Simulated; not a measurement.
The system is SiC (Moissanite 3C).

```
Si C
1.0
     0.00000    2.17900    2.17900
     2.17900    0.00000    2.17900
     2.17900    2.17900    0.00000
Si C
1 1
Direct
  0.00000 0.00000 0.00000
  0.75000 0.75000 0.75000
```

* Program: an electronic-structure code
* Task: relaxation of cell and atoms
* Functional: LDA
* Potentials or basis: built-in PAW
* Cutoff: 420 eV (not typed: the program's choice for these potentials)
* k mesh: 10 × 10 × 10
* Occupations: fermi-dirac, width 0.05 eV
* Spin: no spin polarisation

At the start: volume 10.35 Å³/atom.

Q: How do energy, volume and symmetry change on relaxing?

A: It ends after 7 steps and the volume is 10.14 Å³/atom (-2.0 %); space group F-43m (No. 216, to 0.05 Å).

Step by step:
| step | energy change (eV) | largest force (eV/Å) | volume (Å³) |
| --- | --- | --- | --- |
| 1 | 0.0000 | 0.0000 | 20.69 |
| 2 | -0.0050 | 0.0000 | 20.47 |
| 3 | -0.0067 | 0.0000 | 20.28 |
| 4 | -0.0067 | 0.0000 | 20.29 |
| 5 | -0.0057 | 0.0000 | 20.29 |
| 6 | -0.0057 | 0.0000 | 20.28 |
| 7 | -0.0057 | 0.0000 | 20.28 |

Final structure:
```xyz
2
Lattice="0.0000 2.1645 2.1645 2.1645 0.0000 2.1645 2.1645 2.1645 0.0000" Properties=species:S:1:pos:R:3 pbc="T T T"
Si    0.0000    0.0000    0.0000
C     3.2467    3.2467    3.2467
```

Caveat: the plane-wave basis is chosen anew once the cell has moved, so the energies of steps on either side of that aren't comparable; the pressure holds a Pulay correction of +0.4 GPa for the finite cutoff; the PAW data sets come from PBE, with cores solved anew for the run's functional, which leaves a small shift of forces and pressure.

The LDA cell relaxation behind this (2 atoms in its input) took 3 s on 2 threads of Intel Xeon at 2.6 GHz (Ice Lake), with a peak memory of 0.34 GiB. Launch command: `dft run input.yaml --threads 2 --pin off --max-ram 5120MiB --backend cpu --events-out ev --progress --plain --runs-dir out`. The host was shared, so the time is rough. The program was a development build.
